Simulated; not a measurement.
Relaxation of BeCo

Computed with DFT PBE, scalar-relativistic, plane waves, PAW. (420 eV cutoff, 16×16×16 k-mesh, Gaussian smearing of 0.10 eV, collinear spin)

What was changed: uniaxial strain along a, with b, c and atoms relaxed: -1.0 %.

Input:

```yaml
crystal:
  lattice:
    - [2.5668753596, 0.0, 0.0]
    - [0.0, 2.599285402, 0.0]
    - [0.0, 0.0, 2.599285402]
  atoms:
    - { symbol: Be, position: [0.0, 0.0, 0.0] }
    - { symbol: Co, position: [0.5, 0.5, 0.5], spin: 0.47 }
basis:
  ecutwfc: 420
kpoints:
  mp_grid: { grid: [16, 16, 16] }
hamiltonian:
  xc: pbe
scf:
  occupations: { method: gaussian, width: 0.1 }
output:
  forces: true
  stress: true
  eigenvalues: true
  populations: true
magnetization:
  spin_polarized: true
relax:
  adjacent_minimum: "off"
  f_tol: 0.008
  max_steps: 40
  cell: { stress_tol: 0.05, fix: [a, angles] }
```

F is the free energy. Steps run on the plane waves of an earlier cell, but the last one, and at times one on the way, on a freshly chosen basis, so a repeated geometry can differ a little in energy. The held parts of the cell keep their stress, so P needn't end at zero.

Steps:

```csv
step,F − F(1) (eV),largest force component (eV/Å),V (Å³/atom),P (GPa)
1,0.0000,0.000,8.671,1.06
2,0.0000,0.000,8.677,0.93
3,0.0000,0.000,8.683,0.79
4,0.0000,0.000,8.683,0.79
```

Relaxed structure:

```yaml
crystal:
  lattice:
    - [2.56688, 0.00000, 0.00000]
    - [0.00000, 2.60104, 0.00000]
    - [0.00000, 0.00000, 2.60104]
  atoms:
    - { symbol: Be, position: [0.00000, 0.00000, 0.00000] }
    - { symbol: Co, position: [0.50000, 0.50000, 0.50000] }
```

It takes space group P4/mmm (No. 123, tetragonal). The conventional cell has a = 2.601 Å, b = 2.601 Å, c = 2.567 Å, α = 90.00°, β = 90.00°, γ = 90.00°. Be (site symmetry 4/mmm) is surrounded by 8 Co at 2.24 Å and 6 Be at 2.57 to 2.60 Å. Around Co (site symmetry 4/mmm) lie 8 Be at 2.24 Å and 6 Co at 2.57 to 2.60 Å.

The run converged. The run took roughly 80 core-seconds.